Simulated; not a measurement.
TaS2:

```
CELL_PARAMETERS angstrom
3.33852 0.00000 0.00000
-1.66926 2.89124 0.00000
0.00000 0.00000 12.55107
ATOMIC_POSITIONS crystal
Ta 0.00000 0.00000 0.75000
Ta 0.00000 0.00000 0.25000
S 0.33333 0.66667 0.37347
S 0.66667 0.33333 0.87347
S 0.66667 0.33333 0.62653
S 0.33333 0.66667 0.12653
```

The cell is a database's computed one.

| Quantity | Value |
| --- | --- |
| Program | unnamed code |
| Task | relaxation of cell and atoms |
| Functional | rPW86-PBE |
| Dispersion | rVV10 |
| Potentials or basis | built-in PAW |
| Cutoff | 420 eV (not typed: the program's choice for these potentials) |
| k mesh | 9 × 9 × 3 |
| Occupations | fermi-dirac, width 0.05 eV |
| Spin | no spin polarisation |

At the start: volume 20.19 Å³/atom.

Question: Where does the relaxation end?

Answer: It ends after 5 steps and the volume is 19.82 Å³/atom (-1.8 %); space group P6_3/mmc (No. 194, to 0.05 Å).

Step by step:
```csv
step,energy change (eV),largest force (eV/Å),volume (Å³)
1,0.0000,0.6513,121.15
2,-0.0381,0.4945,116.54
3,-0.0722,0.0325,119.45
4,-0.0729,0.0014,118.94
5,-0.0726,0.0015,118.94
```

Final structure:
```xyz
6
Lattice="3.3627 0.0000 0.0000 -1.6814 2.9122 0.0000 0.0000 0.0000 12.1456" Properties=species:S:1:pos:R:3 pbc="T T T"
Ta    0.0000    0.0000    9.1092
Ta    0.0000    0.0000    3.0364
S     0.0000    1.9415    4.6113
S     1.6814    0.9707   10.6841
S     1.6814    0.9707    7.5343
S     0.0000    1.9415    1.4615
```

Caveat: the plane-wave basis is chosen anew once the cell has moved, so the energies of steps on either side of that aren't comparable; the PAW data sets come from PBE, with cores solved anew for the run's functional, which leaves a small shift of forces and pressure.

The run behind this (6 atoms in its input) took 18 s (wall time) on 2 threads of Arm Neoverse V1, with a peak memory of 0.49 GiB. Command: `dft run input.yaml --threads 2 --pin off --max-ram 5120MiB --backend cpu --events-out ev --progress --plain --runs-dir out`. The host was shared with other jobs. The program was a development build.
